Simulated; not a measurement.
Runs of the program on Ti2Ag. Symmetry: I4/mmm, No. 139, tetragonal system. Conventional cell: a = 2.945 Å, b = 2.945 Å, c = 11.824 Å, α = 90.00°, β = 90.00°, γ = 90.00°. Around Ag (site symmetry 4/mmm) lie 8 Ti at 2.91 Å and 4 Ag at 2.95 Å. Ti (site symmetry 4mm) is surrounded by 8 Ti at 2.79 to 2.95 Å and 4 Ag at 2.91 Å. The cell comes from a database or a generator and needn't be the stable form of this composition.

| task | level | spin | cell | cutoff (eV) | points for each segment of the path | gap on the mesh (eV) | pressure (GPa) | relaxed volume (Å³/atom) |
| --- | --- | --- | --- | --- | --- | --- | --- | --- |
| relaxation of cell and atoms | r2SCAN | off | relaxed | 500 | - | none | 0.0 | 17.08 |
| relaxation of cell and atoms | revPBE | off | relaxed | 420 | - | none | 0.0 | 17.77 |
| relaxation of cell and atoms | PBE | off | relaxed | 420 | - | none | 0.0 | 17.38 |
| band structure | PBEsol | off | as given | 420 | 14 | none | (a) | - |
| band structure | PBEsol | SOC, no magnetisation | as given | 420 | 14 | none | -3.5 | - |
| relaxation of cell and atoms | BLYP | off | relaxed | 420 | - | none | 0.0 | 18.09 |
| relaxation of cell and atoms | LDA | off | relaxed | 420 | - | none | 0.0 | 16.00 |
| relaxation of cell and atoms | PBEsol | off | relaxed | 420 | - | none | 0.0 | (b) |
| relaxation of cell and atoms | RPBE | off | relaxed | 420 | - | none | 0.0 | 17.93 |

Alike in all rows: potentials or basis built-in PAW; k mesh 13 × 13 × 13; smearing fermi-dirac 0.05 eV.

Task: Fill in the values left out.

Result: (a) -3.4; (b) 16.60.

Caveats: the PAW data sets come from PBE, with cores solved anew for the run's functional, which leaves a small shift of forces and pressure (some runs); the plane-wave basis is chosen anew once the cell has moved, so the energies of steps on either side of that aren't comparable (some runs).

A k mesh can miss the band edges, and rows without SOC leave out spin-orbit coupling on Ag.

A gap of «none» marks a metal or a gap under the smearing width.

Run times: 9 timed runs behind this (inputs of 3 atoms) took 22 s to 2.3 min of wall time each (median 2 min), on 2 threads of Intel Xeon at 2.5 GHz (Skylake/Cascade Lake). Of these: PBEsol band structure, 22 s; RPBE cell relaxation, 1.7 min; PBEsol cell relaxation, 1.9 min; PBE cell relaxation, 2.1 min; BLYP cell relaxation, 2.2 min; r2SCAN cell relaxation, 2.3 min. Launch command: `dft run input.yaml --threads 2 --pin off --max-ram 5632MiB --backend cpu --events-out ev --progress --plain --runs-dir out`. The times give a sense of scale, and aren't a controlled comparison. The hosts were shared with other jobs. The program was a development build.
